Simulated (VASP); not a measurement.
# BaO: G0W0, by functional

BaO, Fm-3m (no. 225), 2 atoms in the cell.

| Functional | Quasiparticle gap on the mesh (eV) | Gap of the starting point on the mesh (eV) | Quasiparticle gap at the zone centre (eV) | Starting gap at the zone centre (eV) | Correction of the gap between the band edges on the mesh (eV) |
|---|---|---|---|---|---|
| LDA | 3.17 | 1.81 | 5.47 | 3.99 | 1.36 |
| PBE | 3.06 | 1.97 | 5.35 | 4.20 | 1.10 |
| PBEsol | 3.16 | 1.86 | 5.41 | 4.03 | 1.30 |
| r2SCAN | 3.21 | 2.29 | 5.54 | 4.83 | 0.92 |
| HSE06 | 3.68 | 3.28 | 6.00 | 5.61 | 0.41 |
| PBE0 | 3.96 | 4.01 | 6.29 | 6.32 | -0.05 |
| B3LYP | 3.68 | 3.71 | 6.04 | 6.11 | -0.04 |
| HSE03 | 3.58 | 3.01 | 5.89 | 5.36 | 0.57 |

Limits: the gaps are those between levels on the mesh, so a band edge that lies off it isn't seen.

## Input of the first row

INCAR.step1:
```
PREC = Accurate ; ENCUT = 500
ISMEAR = 0 ; SIGMA = 0.05
LASPH = True ; LREAL = False
GGA = CA ; ALGO = Normal
EDIFF = 1E-8 ; NELM = 150
LWAVE = True ; LCHARG = False
KPAR = 4
```

INCAR.step2, as INCAR.step1 but for:
```
- ALGO = Normal
- NELM = 150
+ ALGO = Exact
+ NELM = 1
+ ISTART = 1
+ NBANDS = 200
+ LOPTICS = True
```

INCAR.step3:
```
PREC = Accurate ; ENCUT = 500
ISMEAR = 0 ; SIGMA = 0.05
LASPH = True ; LREAL = False
GGA = CA ; ALGO = EVGW0
NBANDS = 200 ; NBANDSGW = 12
ENCUTGW = 160 ; NOMEGA = 96
PRECFOCK = Fast ; ISTART = 1
LWAVE = False ; LCHARG = False
NELMGW = 1 ; OMEGAMAX = 20
KPAR = 4
```

KPOINTS:
```
k-points
0
Gamma
  4 4 4
```

POSCAR:
```
BaO
1.0
    0.0000000000      2.7500000000      2.7500000000
    2.7500000000      0.0000000000      2.7500000000
    2.7500000000      2.7500000000      0.0000000000
Ba O
1 1
Direct
    0.0000000000      0.0000000000      0.0000000000
    0.5000000000      0.5000000000      0.5000000000
```

Commands (each step's output is kept before the next begins):
```
cat potpaw_LDA.64/Ba_sv_GW/POTCAR potpaw_LDA.64/O_GW/POTCAR > POTCAR
cp INCAR.step1 INCAR
mpirun -np 4 vasp_std > vasp.out
cp INCAR.step2 INCAR
mpirun -np 4 vasp_std > vasp.out
cp INCAR.step3 INCAR
mpirun -np 4 vasp_std > vasp.out
```

Changes of row 4 against the first:
```
(all steps)
- GGA = CA
+ METAGGA = R2SCAN
+ LMIXTAU = True
- cat potpaw_LDA.64/Ba_sv_GW/POTCAR potpaw_LDA.64/O_GW/POTCAR > POTCAR
+ cat potpaw_PBE.64/Ba_sv_GW/POTCAR potpaw_PBE.64/O_GW/POTCAR > POTCAR
```

VASP 6.6.1 took 33 s on 4 cores (Intel Xeon 6975P-C (Granite Rapids)), a shared host.
